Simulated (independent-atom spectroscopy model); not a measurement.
# VAu₄: calculated X-ray and electron spectroscopy data

Density 16.424 g/cm³ (from a DFT-relaxed cell); formula mass 840 g/mol; mass fractions V 6.1 %, Au 93.9 %.

**Electron backscattering and penetration.** Monte Carlo simulation with 6000 electron tracks, free-atom Dirac elastic cross sections and the Joy-Luo stopping power; no straggling, secondaries or channelling.

Beam tilt 0° from the normal.

```
beam (keV)  backscatter coefficient  mean exit energy / beam energy  depth holding 99 % of tracks (nm)  median deposition depth (nm)  radius holding 90 % of exits (nm)
         2                     0.45                            0.74                                 25                           6.8                                 10
        10                     0.45                            0.76                                210                            61                                110
        25                     0.48                            0.77                                870                           250                                450
```

**Microprobe k-ratios.** k-ratios are calculated against notional pure-element standards by Monte Carlo with 8000 tracks; absorption is included, secondary fluorescence is not, and H to Be give no line.

Beam 10 keV at normal incidence, take-off angle 52.5°.

```tsv
line	mass share (%)	k-ratio	k / mass fraction	escaping fraction	mean depth (nm)
V Kα	6.1	0.0781	1.29	0.95	43
Au Mα	93.9	0.922	0.98	0.89	57
```

Of two timed runs behind this (inputs of 5 atoms), the shorter took 0.34 s of wall time and the longer 1.1 s, on one thread of Intel Xeon at 2.6 GHz (Ice Lake). The hosts were shared with other jobs.
